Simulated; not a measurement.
# InGaP2: opening a crack plane

InGaP2, R3m, a = 4.014 Å, c = 19.765 Å. The structure is a Materials Project entry; whether it is the stable form wasn't checked. The program: r2SCAN, PAW, 500 eV, Γ-centred 8×8×2 mesh on 12 atoms, Gaussian smearing 0.05 eV; no spin polarisation. One cut on (00-1) per cell of 12 atoms is opened rigidly by x, between planes of In and P that stand 2.55 Å apart; y is the energy per area (13.952 Å², 1 eV/Å² = 16.02 J/m²).

| x (Å) | y (J/m²) |
| --- | --- |
| 0.00 | 0.000 |
| 0.25 | 0.189 |
| 0.50 | ? |
| 1.00 | 1.413 |
| 1.50 | 2.078 |
| 2.00 | 2.526 |
| 3.00 | 2.956 |
| 4.50 | 3.084 |
| 6.00 | 3.103 |

Task: Fit the universal binding curve y = W[1 − (1 + x/l) e^(−x/l)] to the other rows, give the peak stress, and predict the missing value.

Result: Least squares gives W = 3.11 J/m² and l = 0.651 Å. The stress dy/dx peaks at x = l with W/(e l) = 17.6 GPa, for rigid faces. At x = 0.50: x/l = 0.768, y = 0.559 J/m². The run gave 0.574 J/m², so the fit is 0.015 J/m² too low, within twice the rms miss on the fitted rows (0.009 J/m²).

Cost: 10 runs of about 16 core-minutes in all, on Arm Neoverse V2 (shared hosts).